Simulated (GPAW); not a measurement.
SiC (Moissanite 3C): band structure with PBE

**The experiment to reproduce.**

From “Insight into the structural, elastic and electronic properties of a new orthorhombic 6O-SiC polytype”, 2020, pmc:7200658, for a bulk crystal of SiC: band gap 2.4 eV (indirect).

The system is SiC (Moissanite 3C).

```
CELL_PARAMETERS angstrom
0.00000 2.17900 2.17900
2.17900 0.00000 2.17900
2.17900 2.17900 0.00000
ATOMIC_POSITIONS crystal
Si 0.00000 0.00000 0.00000
C 0.75000 0.75000 0.75000
```

```
Program             : GPAW 26.7.0
Task                : band structure
Functional          : PBE
Potentials or basis : JTH PAW 2.0, PBE
Cutoff              : 800 eV
Basis               : pw
k mesh              : 10 × 10 × 10
Occupations         : fermi-dirac, width 0.05 eV
Spin                : no spin polarisation
Maxiter             : 150
Band path           : GXWKGLUWLK,UX
Band points         : 80
Data set            : C jth, Si jth
```

| Property | Result |
| --- | --- |
| Pressure | 2.3 GPa |
| Band gap on the k mesh | 1.36 eV, indirect (least direct gap 4.57 eV) |
| Band gap along the path | 1.36 eV, indirect (least direct gap 4.57 eV) |

Levels at the corners of the path, in eV from the valence-band top:
```tsv
point	band 2	band 3	band 4	band 5	band 6	band 7
Γ	0.00	0.00	0.00	6.18	7.27	7.27
X	-7.83	-3.21	-3.21	1.36	4.33	14.10
W	-7.06	-5.00	-4.71	5.24	9.45	9.46
K	-7.30	-5.56	-2.62	3.12	7.79	11.89
Γ	0.00	0.00	0.00	6.18	7.27	7.27
L	-8.56	-1.07	-1.07	5.42	7.24	7.24
U	-7.30	-5.56	-2.62	3.12	7.79	11.89
W	-7.06	-5.00	-4.71	5.24	9.45	9.46
L	-8.56	-1.07	-1.07	5.42	7.24	7.24
K	-7.30	-5.56	-2.62	3.12	7.79	11.89
U	-7.30	-5.56	-2.62	3.12	7.79	11.89
X	-7.83	-3.21	-3.21	1.36	4.33	14.10
```

Wall time 93 s on 1 thread of Arm Neoverse V1 (shared host), peak memory 0.2 GiB.

A measured gap of SiC is 2.4 eV (indirect; quoted in “Insight into the structural, elastic and electronic properties of a new orthorhombic 6O-SiC polytype”, 2020, pmc:7200658); the calculated 1.36 eV misses it by -1.04 eV. The value is that of PBE, without temperature or zero-point motion. Semilocal functionals fall short of measured gaps as a rule.

Caveat: the program truncates these outside data sets.
